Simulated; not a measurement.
LiTiTe2 (P-3m1); total moment held at 0.18 μB.

```
Li Ti Te
1.0
     4.00215    0.00000    0.00000
    -2.00107    3.46596    0.00000
     0.00000    0.00000    6.87855
Li Ti Te
1 1 2
Direct
  0.00000 0.00000 0.50000
  0.00000 0.00000 0.00000
  0.33333 0.66667 0.23864
  0.66667 0.33333 0.76136
```

The geometry is a structure from the Materials Project, held fixed and not relaxed.

Functional, mesh and filling: PBE, 10×10×5 k mesh, Fermi–Dirac smearing of 0.05 eV. PAW means the program on its default frozen-core files. Site moments are integrated in spheres about the atoms. Start moments (μB): Ti2 0.18.

Iteration by iteration:

| iteration | Harris–Foulkes energy less the last (meV) | density residual (eV) | M (μB) | ∫|m| (μB) |
| --- | --- | --- | --- | --- |
| 1 | -510.897 | 5.5e+00 | 0.1800 | 0.2299 |
| 2 | -48.794 | 2.9e-01 | 0.1800 | 0.2097 |
| 3 | -29.179 | 1.9e-01 | 0.1800 | 0.2154 |
| 4 | -4.631 | 4.7e-02 | 0.1800 | 0.2280 |
| 5 | 0.235 | 5.3e-03 | 0.1800 | 0.2334 |
| 6 | 0.046 | 1.5e-04 | 0.1800 | 0.2329 |
| 7 | -0.002 | 4.0e-05 | 0.1800 | 0.2327 |
| 8 | 0.000 | 1.6e-06 | 0.1800 | 0.2326 |
| 9 | 0.000 | 1.6e-06 | 0.1800 | 0.2326 |
| 10 | 0.000 | 1.4e-07 | 0.1800 | 0.2325 |
| 11 | 0.000 | 6.6e-09 | 0.1800 | 0.2325 |

Site moments (μB): Li1 0.00, Ti2 0.16, Te3 -0.01, Te4 -0.01. Cell moment 0.18 μB.

The runs typed with the search for lower states off end where their start leads. Spin–orbit coupling is left out although heavy atoms are present. These are results for the start and cell typed. The real compound can order otherwise, in a larger cell, or not at all, since semilocal functionals without spin fluctuations often overstate magnetism; near a collapse of the moment, mesh and smearing move it by tens of per cent.

Cost: the run behind this (4 atoms in its input) took 6.3 s (wall time) on 2 threads of Intel Xeon 6975P-C (Granite Rapids), with a peak memory of 0.61 GiB. Command: `dft run input.yaml --threads 2 --pin off --max-ram 6144MiB --backend cpu --events-out ev --progress --plain --runs-dir out`. The host was shared with other jobs. The program was a development build.
